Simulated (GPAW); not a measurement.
Crystal: TaRu.

```
Ta Ru
1.0
     1.65412   -2.34161    0.00000
     1.65412    2.34161    0.00000
     0.00000    0.00000    4.16242
Ta Ru
1 1
Direct
  0.50000 0.50000 0.50000
  0.00000 0.00000 0.00000
```

The cell comes from a database or a generator and needn't be the stable form of this composition.

Base run:

```yaml
Program: GPAW 26.7.0
Functional: BLYP
Potentials_or_basis: PAW data sets generated in the run's folder for this functional
Cutoff: 600 eV
Basis: pw
k_mesh: 10 × 10 × 7
Occupations: fermi-dirac, width 0.05 eV
Spin: no spin polarisation
```

Its results: band gap on the k mesh none (metal or under the smearing width); pressure 7.7 GPa.

**Question.** The run is repeated on the same cell with these changes: functional from BLYP to PW91. What comes out?

**Answer.** Band gap on the k mesh none (metal or under the smearing width); pressure -0.7 GPa.

PW91 binds more tightly than BLYP, so the same cell stands under less pressure.

Wall time of the runs with 2 atoms in the input: BLYP single point, 35 s; PW91 single point, 43 s. They ran on one thread of Intel Xeon 6975P-C (Granite Rapids). Each time covers all that its run computed. The hosts were shared with other jobs, which can slow a run.
